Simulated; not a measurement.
What U does to KEuS2 (R-3m)

The geometry is a measured structure from COD, held fixed and not relaxed.

Functional, mesh and filling: PBE, 10×10×10 k mesh, Fermi–Dirac smearing of 0.05 eV. PAW means the program on its default frozen-core files; LAPW is all-electron LAPW. Site moments are integrated in spheres about the atoms, whose radii differ between the methods.

Input of the first run:

```yaml
crystal:
  lattice:
    - [2.04905, 1.1830195691, 7.2737333333]
    - [-2.04905, 1.1830195691, 7.2737333333]
    - [0.0, -2.3660391382, 7.2737333333]
  atoms:
    - { symbol: K, position: [0.0, 0.0, 0.0] }
    - { symbol: Eu, position: [0.5, 0.5, 0.5], spin: 7.0 }
    - { symbol: S, position: [0.23536, 0.23536, 0.23536] }
    - { symbol: S, position: [0.76464, 0.76464, 0.76464] }
magnetization:
  spin_polarized: true
kpoints:
  mp_grid: { grid: [10, 10, 10] }
scf:
  occupations: { method: fermi_dirac, width: 0.05 }
hamiltonian:
  xc: pbe
  pseudopotentials: { kind: paw }
output:
  forces: true
  stress: true
  eigenvalues: true
  hubbard: { sites: [{ species: Eu, l: f }] }
  populations: true
  write_density: true
  write_potential: true
  elf: true
  volumetric_format: npy
```

Command: `dft run input.yaml --threads 2 --pin off --max-ram 6144MiB --backend cpu --events-out ev --progress --plain --runs-dir out`

The input for «U = 3 eV on Eu f, around-mean-field double counting» by LAPW differs from it in these lines, output keys apart:

```diff
-  pseudopotentials: { kind: paw }
+  pseudopotentials: { kind: all_electron, lapw: { basis_error: 0.001 } }
+  hubbard: { sites: [{ species: Eu, l: f, u_eff: 3 }], double_counting: amf }
```

U is Dudarev's effective value on Löwdin-orthogonalised free-atom orbitals with fully localised double counting, unless a row says otherwise (a row with U and J takes Liechtenstein's form); the search for lower states is left at its default. Gaps are Kohn–Sham gaps on the k mesh over both spins.

```json
{"run": "no U", "largest site moment PAW (μB)": "6.30", "largest site moment LAPW (μB)": "6.40", "gap PAW (eV)": "metal", "gap LAPW (eV)": "metal", "Eu f electrons PAW": "6.52", "electrons LAPW": "6.49", "P PAW (GPa)": "2.0", "P LAPW (GPa)": "2.0"}
{"run": "U = 1.5 eV on Eu f", "largest site moment PAW (μB)": "6.32", "largest site moment LAPW (μB)": "–", "gap PAW (eV)": "metal", "gap LAPW (eV)": "–", "Eu f electrons PAW": "6.47", "electrons LAPW": "–", "P PAW (GPa)": "2.3", "P LAPW (GPa)": "–"}
{"run": "U = 3 eV on Eu f", "largest site moment PAW (μB)": "6.29", "largest site moment LAPW (μB)": "6.39", "gap PAW (eV)": "metal", "gap LAPW (eV)": "metal", "Eu f electrons PAW": "6.42", "electrons LAPW": "6.42", "P PAW (GPa)": "2.4", "P LAPW (GPa)": "2.4"}
{"run": "U = 4.5 eV on Eu f", "largest site moment PAW (μB)": "6.26", "largest site moment LAPW (μB)": "–", "gap PAW (eV)": "metal", "gap LAPW (eV)": "–", "Eu f electrons PAW": "6.36", "electrons LAPW": "–", "P PAW (GPa)": "2.3", "P LAPW (GPa)": "–"}
{"run": "U = 7 eV on Eu f", "largest site moment PAW (μB)": "6.09", "largest site moment LAPW (μB)": "6.19", "gap PAW (eV)": "0.25", "gap LAPW (eV)": "0.26", "Eu f electrons PAW": "6.16", "electrons LAPW": "6.16", "P PAW (GPa)": "1.5", "P LAPW (GPa)": "1.5"}
{"run": "U = 3 eV on Eu f, around-mean-field double counting", "largest site moment PAW (μB)": "5.96", "largest site moment LAPW (μB)": "6.03", "gap PAW (eV)": "0.49", "gap LAPW (eV)": "0.51", "Eu f electrons PAW": "6.22", "electrons LAPW": "6.22", "P PAW (GPa)": "1.0", "P LAPW (GPa)": "1.0"}
```

Give the eigenvalues of the occupation matrix of Eu2 f for «U = 3 eV on Eu f» by PAW.

Majority spin: 0.40, 0.99, 0.99, 1.00, 1.00, 1.00, 1.00. Minority spin: 0.00, 0.00, 0.00, 0.00, 0.01, 0.01, 0.01.

Spin–orbit coupling is left out although heavy atoms are present. With open f shells a run can end in a state that isn't the lowest. These are results for the start and cell typed. The real compound can order otherwise, in a larger cell, or not at all, since semilocal functionals without spin fluctuations often overstate magnetism; near a collapse of the moment, mesh and smearing move it by tens of per cent.

Run times: 10 timed runs behind this (inputs of 4 atoms) took 45 s to 14 min of wall time each (median 3.5 min), on 2 threads of Arm Neoverse V1. The hosts were shared, and the program was a development build.
